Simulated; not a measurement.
**GaSb: a strain scan**

The task, for GaSb: strain the cell along the Voigt pattern (0, 1, 0, 0, 0, 0).

Method: DFT r2SCAN, scalar-relativistic, plane waves, PAW.

1 further run of the same task is left out (it didn't finish).

## Step 1: Starting point

Symmetry: Immm, No. 71, orthorhombic system. Conventional cell: a = 3.112 Å, b = 5.350 Å, c = 5.787 Å, α = 90.00°, β = 90.00°, γ = 90.00°. Around Ga (site symmetry mmm) lie 6 Sb at 2.89 to 3.09 Å and 2 Ga at 3.11 Å. Around Sb (site symmetry mmm) lie 6 Ga at 2.89 to 3.09 Å and 2 Sb at 3.11 Å.

Structure file:

```xyz
2
Lattice="-1.5559 2.6750 2.8933 1.5559 -2.6750 2.8933 1.5559 2.6750 -2.8933" Properties=species:S:1:pos:R:3 pbc="T T T"
Ga    0.0000    0.0000    0.0000
Sb    0.0000    0.0000    2.8933
```

It goes back to an entry of the Materials Project, which need not be the stable form.

The cell is taken as given, not relaxed at this level.

## Step 2: The undisturbed cell

The input, input.yaml:

```yaml
crystal:
  lattice:
    - [-1.555901, 2.675003, 2.893313]
    - [1.555901, -2.675003, 2.893313]
    - [1.555901, 2.675003, -2.893313]
  atoms:
    - { symbol: Ga, position: [0.0, 0.0, 0.0] }
    - { symbol: Sb, position: [0.5, 0.5, 0.0] }
basis:
  ecutwfc: 500
kpoints:
  mp_grid: { grid: [18, 18, 18] }
hamiltonian:
  xc: r2scan
scf:
  occupations: { method: gaussian, width: 0.15 }
output:
  forces: true
  stress: true
  eigenvalues: true
  write_density: true
  write_potential: true
  elf: true
  volumetric_format: npy
```

On the command line:

```console
dft run input.yaml --threads 1 --pin off --max-ram 2560MiB --backend cpu --events-out ev --progress --plain --runs-dir out
```

The log of the run, cut to the lines that bear on the results:

```text
Warning: RAYON_NUM_THREADS=1 ignored (pool sized by the plan → 1); use --threads N
[...]
Pseudopotentials: kind: paw
Pseudopotential: Ga, paw, valence charge 13, recommended cutoff 500 eV (meta_gga), Ga.paw
Pseudopotential: Sb, paw, valence charge 15, recommended cutoff 500 eV (meta_gga), Sb.paw
Functional definition: r2SCAN
[...]
Crystal: 2 atoms, lattice volume = 48.168 Å³
Basis set: ecut = 500 eV, 1219 PW (Γ), exchange–correlation on 128×128×128 points (64 copies of the dense FFT grid, shifted against one another)
Bands: 18, of which v1, the nominal top of the filled ones, is band 14 counted from 1 (13 counted from 0)
Symmetry: 8 space group operations
Space group: Immm (ITA 71), of the structure as read, at distance tolerance 3.6e-5 Å
k-points: 865 of 5832
[...]
SCF iter   1: F=—  HF=-10289.196440 eV  |F-HF|=—  |Δ(HF+E_count)|=         —  Δρ=7.50e-3  dr2=9.85e-3  dr2_τ=7.64e-4  ethr=1.77e-3  ⟨swp⟩=5.2  Hψ=75653  notcnv=0
[...]
SCF iter   7: F=-10289.214305 eV  HF=-10289.214305 eV  |F-HF|=4.20e-10  |Δ(HF+E_count)|=   3.37e-7  Δρ=9.65e-6  dr2=3.98e-8  dr2_τ=4.97e-10  ethr=3.57e-10  ⟨swp⟩=7.4  Hψ=98594  notcnv=0
[...]
SCF converged after 7 iterations
Free energy (F): -10289.214305 eV
[...]
E sigma→0 (E₀):  -10289.210016 eV
Entropy (-TS):   -0.008579 eV (-4.289 meV/atom)
Fermi energy:    9.908440 eV
[...]
--- Forces (eV/Å), atoms counted from 1 ---
  atom   1  Ga     0.00000000     0.00000000     0.00000000
  atom   2  Sb     0.00000000     0.00000000     0.00000000
[...]
--- Stress (GPa, compression-positive) ---
       -0.341639       0.000000       0.000000
        0.000000      -2.446940       0.000000
        0.000000       0.000000      -2.461808
  P = ⅓ Tr σ = -1.7501 GPa (-17.501 kbar)
--- Band table (eV; the first three rows and the last of 865) ---
  k-point 0: bands = ["-20.0051", "-19.8773", "-19.8575", "-19.8501", "-19.8489", "-5.6175", "-5.5162", "-5.5124", "-5.5003", "-5.4628", "-2.6468", "6.6806", "7.4835", "7.9771", "13.6557", "15.5414", "16.3476", "17.8188"]
[...]
```

Wall time 71 s (1 thread of AMD EPYC 7R43 (Zen 3), shared host); peak memory 1.1 GiB.

Axes a, b and c in the maps are those of this run's conventional cell (a, b, c = 3.112, 5.350, 5.787 Å).

Density in a lattice plane of the grid's cell (edges 3.11 and 5.79 Å, at 0.000 of the third edge), which holds Ga and Sb.

Ten even steps from ' ' (0.06 e/Å³) to '@' (52.31 e/Å³):
```
==::                  ::
                        
                        
                        
                        
                        
                        
                        
::..                  ..
==::..              ..::
::..                  ..
                        
                        
                        
                        
                        
                        
                        
==::                  ::
@@==                  ==
```
Columns run along the first of these edges and rows up along the second, over one cell in 12 and 20 even steps from the bottom left corner. Atoms in the plane (fractional): Ga at (0.00, 0.00), Sb at (0.00, 0.50).

ELF in the same plane.

Ten even steps from ' ' (0.00) to '@' (0.63):
```
....::====++==++====::  
::--========--========--
====++++==--::::==++++==
######**--......--**####
@@@@%%**==......==**%%@@
%%%%%%%%++--::--++%%%%%%
++++******++--++**##**++
..::==++****++****++==::
    ::++**######**++::  
    ..==**######**==..  
    ::++**######**++::  
..::==++****++****++==::
++++**##**++--++******++
%%%%%%%%++--::--++%%%%%%
@@@@%%**==......==**%%@@
######**--......--**####
====++++==::::--==++++==
::--========--========--
..  ::====++==++====::..
%%....====++++++====....
```
Columns run along the first of these edges and rows up along the second, over one cell in 12 and 20 even steps from the bottom left corner. Atoms in the plane (fractional): Ga at (0.00, 0.00), Sb at (0.00, 0.50).

Both are smooth fields of the valence electrons: close to the nuclei they are not physical.

Maxima of ELF outside the ion cores: 0.64 on the Sb–Ga line, 1.4 Å from Sb; 0.57 beside Sb, off the lines to its neighbours, 1.3 Å from Sb; 0.49 on the Sb–Sb line, 1.4 Å from Sb.

The reference gives a free energy of -10289.2143 eV, pressure -1.75 GPa, largest force 0.000 eV/Å and gap on the mesh none (metal).

## Step 3: The scan: a strain scan

The cell is strained by ε times the Voigt pattern (0, 1, 0, 0, 0, 0) (xx, yy, zz, yz, xz, xy; engineering shear), with fractional coordinates fixed (clamped ions). The stress on the pattern is the sum of the stress components weighted by it, tension positive.

## Step 4: ε = -0.1000

The input, input.yaml:

```yaml
crystal:
  lattice:
    - [-1.555901, 2.4075027, 2.893313]
    - [1.555901, -2.4075027, 2.893313]
    - [1.555901, 2.4075027, -2.893313]
  atoms:
    - { symbol: Ga, position: [0.0, 0.0, 0.0] }
    - { symbol: Sb, position: [0.5, 0.5, 0.0] }
basis:
  ecutwfc: 500
kpoints:
  mp_grid: { grid: [18, 18, 18] }
hamiltonian:
  xc: r2scan
scf:
  occupations: { method: gaussian, width: 0.15 }
output:
  forces: true
  stress: true
  eigenvalues: true
```

On the command line:

```console
dft run input.yaml --threads 1 --pin off --max-ram 2560MiB --backend cpu --events-out ev --progress --plain --runs-dir out
```

The log of the run, cut to the lines that bear on the results:

```text
Warning: RAYON_NUM_THREADS=1 ignored (pool sized by the plan → 1); use --threads N
[...]
[... 4 set-up lines as earlier in the session ...]
[...]
Crystal: 2 atoms, lattice volume = 43.352 Å³
Basis set: ecut = 500 eV, 1119 PW (Γ), exchange–correlation on 120×120×120 points (64 copies of the dense FFT grid, shifted against one another)
Bands: 18, of which v1, the nominal top of the filled ones, is band 14 counted from 1 (13 counted from 0)
[... 1 set-up line as earlier in the session ...]
Space group: Immm (ITA 71), of the structure as read, at distance tolerance 3.5e-5 Å
k-points: 865 of 5832
[...]
SCF iter   1: F=—  HF=-10289.107624 eV  |F-HF|=—  |Δ(HF+E_count)|=         —  Δρ=8.30e-3  dr2=1.17e-2  dr2_τ=1.53e-3  ethr=1.77e-3  ⟨swp⟩=5.1  Hψ=74109  notcnv=0
[...]
SCF iter   7: F=-10289.136185 eV  HF=-10289.136185 eV  |F-HF|=1.46e-8  |Δ(HF+E_count)|=   3.63e-7  Δρ=9.47e-6  dr2=4.42e-8  dr2_τ=3.22e-10  ethr=3.57e-10  ⟨swp⟩=4.6  Hψ=66589  notcnv=0
[...]
SCF converged after 7 iterations
Free energy (F): -10289.136185 eV
[...]
E sigma→0 (E₀):  -10289.132458 eV
Entropy (-TS):   -0.007454 eV (-3.727 meV/atom)
Fermi energy:    11.536274 eV
[...]
--- Forces (eV/Å), atoms counted from 1 ---
  atom   1  Ga     0.00000000     0.00000000     0.00000000
  atom   2  Sb     0.00000000     0.00000000     0.00000000
[...]
--- Stress (GPa, compression-positive) ---
        8.748810       0.000000       0.000000
        0.000000       9.152303       0.000000
        0.000000       0.000000      -1.201920
  P = ⅓ Tr σ = 5.5664 GPa (55.664 kbar)
--- Band table (eV; the first three rows and the last of 865) ---
  k-point 0: bands = ["-18.5007", "-18.3880", "-18.3384", "-18.3354", "-18.3338", "-4.1358", "-4.0395", "-4.0311", "-4.0294", "-3.9766", "-1.8837", "8.6218", "9.4049", "10.3063", "15.4770", "16.4657", "17.0935", "20.3370"]
[...]
```

Wall time 56 s (1 thread of AMD EPYC 7R43 (Zen 3), shared host); peak memory 1.1 GiB.

## Step 5: At ε = 0.0750

Edit input.yaml of step 4 so:

```diff
@@ -2,5 +2,5 @@
   lattice:
-    - [-1.555901, 2.4075027, 2.893313]
-    - [1.555901, -2.4075027, 2.893313]
-    - [1.555901, 2.4075027, -2.893313]
+    - [-1.555901, 2.875628225, 2.893313]
+    - [1.555901, -2.875628225, 2.893313]
+    - [1.555901, 2.875628225, -2.893313]
   atoms:
```

On the command line:

```console
dft run input.yaml --threads 1 --pin off --max-ram 2560MiB --backend cpu --events-out ev --progress --plain --runs-dir out
```

The log of the run, cut to the lines that bear on the results:

```text
[...]
SCF converged after 7 iterations
Free energy (F): -10289.111484 eV
[...]
E sigma→0 (E₀):  -10289.107118 eV
Entropy (-TS):   -0.008732 eV (-4.366 meV/atom)
Fermi energy:    8.866482 eV
[...]
--- Forces (eV/Å), atoms counted from 1 ---
  atom   1  Ga     0.00000000     0.00000000     0.00000000
  atom   2  Sb     0.00000000     0.00000000     0.00000000
[...]
--- Stress (GPa, compression-positive) ---
       -3.256445       0.000000       0.000000
        0.000000      -6.308809      -0.000000
        0.000000      -0.000000      -3.604602
  P = ⅓ Tr σ = -4.3900 GPa (-43.900 kbar)
--- Band table (eV; the first three rows and the last of 865) ---
  k-point 0: bands = ["-20.9651", "-20.8296", "-20.8274", "-20.8194", "-20.8170", "-6.6039", "-6.5073", "-6.4989", "-6.4849", "-6.4489", "-3.1680", "5.0862", "6.5668", "6.8604", "12.6105", "14.7078", "15.1545", "15.8327"]
[...]
```

Run time: 63 s. Hardware: 1 thread of AMD EPYC 7R43 (Zen 3), shared host; peak memory 1.2 GiB.

## Step 6: Point ε = -0.0500

Edit input.yaml of step 5 so:

```diff
@@ -2,5 +2,5 @@
   lattice:
-    - [-1.555901, 2.875628225, 2.893313]
-    - [1.555901, -2.875628225, 2.893313]
-    - [1.555901, 2.875628225, -2.893313]
+    - [-1.555901, 2.54125285, 2.893313]
+    - [1.555901, -2.54125285, 2.893313]
+    - [1.555901, 2.54125285, -2.893313]
   atoms:
```

On the command line:

```console
dft run input.yaml --threads 1 --pin off --max-ram 2560MiB --backend cpu --events-out ev --progress --plain --runs-dir out
```

The log of the run, cut to the lines that bear on the results:

```text
Warning: RAYON_NUM_THREADS=1 ignored (pool sized by the plan → 1); use --threads N
[...]
[... 4 set-up lines as earlier in the session ...]
[...]
Crystal: 2 atoms, lattice volume = 45.760 Å³
Basis set: ecut = 500 eV, 1147 PW (Γ), exchange–correlation on 128×128×128 points (64 copies of the dense FFT grid, shifted against one another)
Bands: 18, of which v1, the nominal top of the filled ones, is band 14 counted from 1 (13 counted from 0)
[... 2 set-up lines as earlier in the session ...]
k-points: 865 of 5832
[...]
SCF iter   1: F=—  HF=-10289.194842 eV  |F-HF|=—  |Δ(HF+E_count)|=         —  Δρ=7.64e-3  dr2=1.01e-2  dr2_τ=1.03e-3  ethr=1.77e-3  ⟨swp⟩=5.1  Hψ=74952  notcnv=0
[...]
SCF iter   7: F=-10289.217532 eV  HF=-10289.217532 eV  |F-HF|=5.13e-9  |Δ(HF+E_count)|=   3.48e-7  Δρ=1.14e-5  dr2=5.90e-8  dr2_τ=5.24e-10  ethr=3.57e-10  ⟨swp⟩=4.3  Hψ=62265  notcnv=0
[...]
SCF converged after 7 iterations
Free energy (F): -10289.217532 eV
[...]
E sigma→0 (E₀):  -10289.213420 eV
Entropy (-TS):   -0.008223 eV (-4.111 meV/atom)
Fermi energy:    10.675457 eV
[...]
--- Forces (eV/Å), atoms counted from 1 ---
  atom   1  Ga     0.00000000     0.00000000    -0.00000000
  atom   2  Sb     0.00000000     0.00000000     0.00000000
[...]
--- Stress (GPa, compression-positive) ---
        3.364506       0.000000       0.000000
        0.000000       2.307843       0.000000
        0.000000       0.000000      -2.029443
  P = ⅓ Tr σ = 1.2143 GPa (12.143 kbar)
--- Band table (eV; the first three rows and the last of 865) ---
  k-point 0: bands = ["-19.2883", "-19.1667", "-19.1347", "-19.1287", "-19.1277", "-4.8994", "-4.7988", "-4.7953", "-4.7866", "-4.7437", "-2.2779", "7.9440", "7.9984", "9.0677", "14.4937", "16.0335", "16.7093", "19.2508"]
[...]
```

Run time: 60 s. Hardware: 1 thread of AMD EPYC 7R43 (Zen 3), shared host; peak memory 1.1 GiB.

## Step 7: Point ε = 0.0250

Edit input.yaml of step 6 so:

```diff
@@ -2,5 +2,5 @@
   lattice:
-    - [-1.555901, 2.54125285, 2.893313]
-    - [1.555901, -2.54125285, 2.893313]
-    - [1.555901, 2.54125285, -2.893313]
+    - [-1.555901, 2.741878075, 2.893313]
+    - [1.555901, -2.741878075, 2.893313]
+    - [1.555901, 2.741878075, -2.893313]
   atoms:
```

On the command line:

```console
dft run input.yaml --threads 1 --pin off --max-ram 2560MiB --backend cpu --events-out ev --progress --plain --runs-dir out
```

The log of the run, cut to the lines that bear on the results:

```text
[...]
SCF converged after 7 iterations
Free energy (F): -10289.190089 eV
[...]
E sigma→0 (E₀):  -10289.185588 eV
Entropy (-TS):   -0.009002 eV (-4.501 meV/atom)
Fermi energy:    9.539220 eV
[...]
--- Forces (eV/Å), atoms counted from 1 ---
  atom   1  Ga     0.00000000     0.00000000    -0.00000000
  atom   2  Sb     0.00000000    -0.00000000    -0.00000000
[...]
--- Stress (GPa, compression-positive) ---
       -1.638793       0.000000       0.000000
        0.000000      -3.935204      -0.000000
        0.000000      -0.000000      -2.958583
  P = ⅓ Tr σ = -2.8442 GPa (-28.442 kbar)
--- Band table (eV; the first three rows and the last of 865) ---
  k-point 0: bands = ["-20.3390", "-20.2083", "-20.1950", "-20.1872", "-20.1856", "-5.9597", "-5.8592", "-5.8542", "-5.8412", "-5.8053", "-2.8241", "6.1123", "7.2590", "7.4788", "13.2818", "15.2742", "16.1727", "16.9053"]
[...]
```

Wall time 68 s (1 thread of AMD EPYC 7R43 (Zen 3), shared host); peak memory 1.2 GiB.

## Step 8: ε = 0.1000

Edit input.yaml of step 7 so:

```diff
@@ -2,5 +2,5 @@
   lattice:
-    - [-1.555901, 2.741878075, 2.893313]
-    - [1.555901, -2.741878075, 2.893313]
-    - [1.555901, 2.741878075, -2.893313]
+    - [-1.555901, 2.9425033, 2.893313]
+    - [1.555901, -2.9425033, 2.893313]
+    - [1.555901, 2.9425033, -2.893313]
   atoms:
@@ -20 +20,5 @@
   eigenvalues: true
+  write_density: true
+  write_potential: true
+  elf: true
+  volumetric_format: npy
```

On the command line:

```console
dft run input.yaml --threads 1 --pin off --max-ram 2560MiB --backend cpu --events-out ev --progress --plain --runs-dir out
```

The log of the run, cut to the lines that bear on the results:

```text
Warning: RAYON_NUM_THREADS=1 ignored (pool sized by the plan → 1); use --threads N
[...]
[... 4 set-up lines as earlier in the session ...]
[...]
Crystal: 2 atoms, lattice volume = 52.985 Å³
Basis set: ecut = 500 eV, 1321 PW (Γ), exchange–correlation on 144×144×144 points (64 copies of the dense FFT grid, shifted against one another)
Bands: 18, of which v1, the nominal top of the filled ones, is band 14 counted from 1 (13 counted from 0)
[... 1 set-up line as earlier in the session ...]
Space group: Immm (ITA 71), of the structure as read, at distance tolerance 3.8e-5 Å
k-points: 865 of 5832
[...]
SCF iter   1: F=—  HF=-10289.050506 eV  |F-HF|=—  |Δ(HF+E_count)|=         —  Δρ=7.42e-3  dr2=1.10e-2  dr2_τ=5.59e-4  ethr=1.77e-3  ⟨swp⟩=5.3  Hψ=76913  notcnv=0
[...]
SCF iter   7: F=-10289.061729 eV  HF=-10289.061729 eV  |F-HF|=7.39e-9  |Δ(HF+E_count)|=   3.13e-7  Δρ=8.69e-6  dr2=4.70e-8  dr2_τ=3.82e-10  ethr=3.57e-10  ⟨swp⟩=10.5  Hψ=113907  notcnv=0
[...]
SCF converged after 7 iterations
Free energy (F): -10289.061729 eV
[...]
E sigma→0 (E₀):  -10289.057313 eV
Entropy (-TS):   -0.008833 eV (-4.416 meV/atom)
Fermi energy:    8.541912 eV
[...]
--- Forces (eV/Å), atoms counted from 1 ---
  atom   1  Ga     0.00000000     0.00000000     0.00000000
  atom   2  Sb     0.00000000     0.00000000    -0.00000000
[...]
--- Stress (GPa, compression-positive) ---
       -3.946684       0.000000       0.000000
        0.000000      -6.897036       0.000000
        0.000000       0.000000      -3.861439
  P = ⅓ Tr σ = -4.9017 GPa (-49.017 kbar)
--- Band table (eV; the first three rows and the last of 865) ---
  k-point 0: bands = ["-21.2592", "-21.1241", "-21.1211", "-21.1150", "-21.1124", "-6.9070", "-6.8125", "-6.8022", "-6.7884", "-6.7511", "-3.3355", "4.6221", "6.1493", "6.6818", "12.3083", "14.3365", "14.4160", "15.6667"]
[...]
```

Wall time 93 s (1 thread of AMD EPYC 7R43 (Zen 3), shared host); peak memory 1.3 GiB.

Axes a, b and c in the maps are those of this run's conventional cell (a, b, c = 3.112, 5.787, 5.885 Å).

Density in a lattice plane of the grid's cell (edges 3.11 and 5.89 Å, at 0.000 of the third edge), which holds Ga and Sb.

Ten even steps from '0' (0.11 e/Å³) to '9' (52.31 e/Å³):
```
420000000002
000000000000
000000000000
000000000000
000000000000
000000000000
000000000000
000000000000
000001210000
000012421000
000001210000
000000000000
000000000000
000000000000
000000000000
000000000000
000000000000
000000000000
420000000002
940000000004
```
Columns run along the first of these edges and rows up along the second, over one cell in 12 and 20 even steps from the bottom left corner. Atoms in the plane (fractional): Ga at (0.00, 0.00), Sb at (0.50, 0.50).

ELF in the same plane.

Values, 12 rows by 6 columns:
```
0.11 0.23 0.32 0.34 0.32 0.23
0.26 0.28 0.35 0.35 0.35 0.28
0.26 0.32 0.49 0.57 0.49 0.32
0.30 0.48 0.45 0.40 0.44 0.48
0.45 0.43 0.24 0.07 0.24 0.43
0.51 0.39 0.08 0.00 0.08 0.39
0.45 0.43 0.24 0.07 0.24 0.43
0.30 0.48 0.44 0.40 0.45 0.48
0.26 0.32 0.49 0.57 0.49 0.32
0.26 0.28 0.35 0.35 0.35 0.28
0.11 0.23 0.32 0.34 0.32 0.23
0.52 0.12 0.30 0.35 0.30 0.12
```
Columns run along the first of these edges and rows up along the second, over one cell in 6 and 12 even steps from the bottom left corner. Atoms in the plane (fractional): Ga at (0.00, 0.00), Sb at (0.50, 0.50).

Both are smooth fields of the valence electrons: close to the nuclei they are not physical.

Maxima of ELF outside the ion cores: 0.63 on the Sb–Ga line, 1.4 Å from Sb; 0.60 beside Sb, off the lines to its neighbours, 1.4 Å from Sb; 0.51 on the Sb–Sb line, 1.4 Å from Sb.

## Step 9: All points together

All points in order; energies are free energies above the reference cell:

```csv
ε,ΔE (meV/atom),stress on the pattern (GPa),pressure (GPa)
-0.1000,39.1,-9.15,5.6
-0.0500,-1.6,-2.31,1.2
0.0000,0.0,2.45,-1.8
0.0250,12.1,3.94,-2.8
0.0750,51.4,6.31,-4.4
0.1000,76.3,6.90,-4.9
```

## Step 10: Outcome

| quantity | value |
| --- | --- |
| slope of the stress at ε = 0, from the points at -0.0500, 0 and 0.0250 | 71 GPa |

From the stress slope, C22 is about 71 GPa with the ions clamped; letting the atoms relax could not make it stiffer. The step is wide, so higher orders mix in. The reference stands under -1.8 GPa, so this is no zero-stress constant. The energy drops below the reference, by 1.6 meV/atom at ε = -0.0500; the cell was taken as given and not relaxed at this level. The runs treat Sb without spin-orbit coupling.
